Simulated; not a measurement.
**Relaxing NbRu**

Theory: DFT r2SCAN, scalar-relativistic, plane waves, PAW. Run with 500 eV cutoff, 14×14×12 k-mesh, Gaussian smearing of 0.10 eV, no spin polarisation.

What was changed: relaxed at 8 GPa.

Other phases may be more stable at this pressure.

Command:

```bash
dft run input.yaml --threads 1 --pin off --max-ram 2560MiB --backend cpu --events-out ev --progress --plain --runs-dir out
```

Input:

```yaml
crystal:
  lattice:
    - [3.0173944297, 0.0, 0.0]
    - [0.0, 3.0173944297, 0.0]
    - [0.0, 0.0, 3.3617012307]
  atoms:
    - { symbol: Nb, position: [0.0, 0.0, 0.0] }
    - { symbol: Ru, position: [0.5, 0.5, 0.5] }
basis:
  ecutwfc: 500
kpoints:
  mp_grid: { grid: [14, 14, 12] }
hamiltonian:
  xc: r2scan
scf:
  occupations: { method: gaussian, width: 0.1 }
output:
  forces: true
  stress: true
  eigenvalues: true
relax:
  adjacent_minimum: "off"
  f_tol: 0.008
  max_steps: 50
  cell: { stress_tol: 0.08, p_target: 8.0 }
```

F is the free energy. Steps run on the plane waves of an earlier cell, but the last one, and at times one on the way, on a freshly chosen basis, so a repeated geometry can differ a little in energy. The relaxation lowers the enthalpy F + PV at the target pressure, so F itself can rise.

Steps:

```csv
step,F − F(1) (eV),largest force component (eV/Å),V (Å³/atom),P (GPa)
1,0.0000,0.000,15.304,8.13
2,-0.0020,0.000,15.324,7.75
3,-0.0007,0.000,15.310,8.00
4,-0.0007,0.000,15.310,8.00
```

Relaxed structure:

```yaml
crystal:
  lattice:
    - [3.01760, 0.00000, 0.00000]
    - [0.00000, 3.01760, 0.00000]
    - [0.00000, 0.00000, 3.36271]
  atoms:
    - { symbol: Nb, position: [0.00000, 0.00000, 0.00000] }
    - { symbol: Ru, position: [0.50000, 0.50000, 0.50000] }
```

The structure is tetragonal, space group P4/mmm (No. 123). Conventional cell: a = 3.018 Å, b = 3.018 Å, c = 3.363 Å, α = 90.00°, β = 90.00°, γ = 90.00°. Around Nb (site symmetry 4/mmm) lie 8 Ru at 2.72 Å and 4 Nb at 3.02 Å. Around Ru (site symmetry 4/mmm) lie 8 Nb at 2.72 Å and 4 Ru at 3.02 Å.

The run converged. It took 71 s on 1 thread of Arm Neoverse V2, with other jobs on the host, peak memory 0.51 GiB.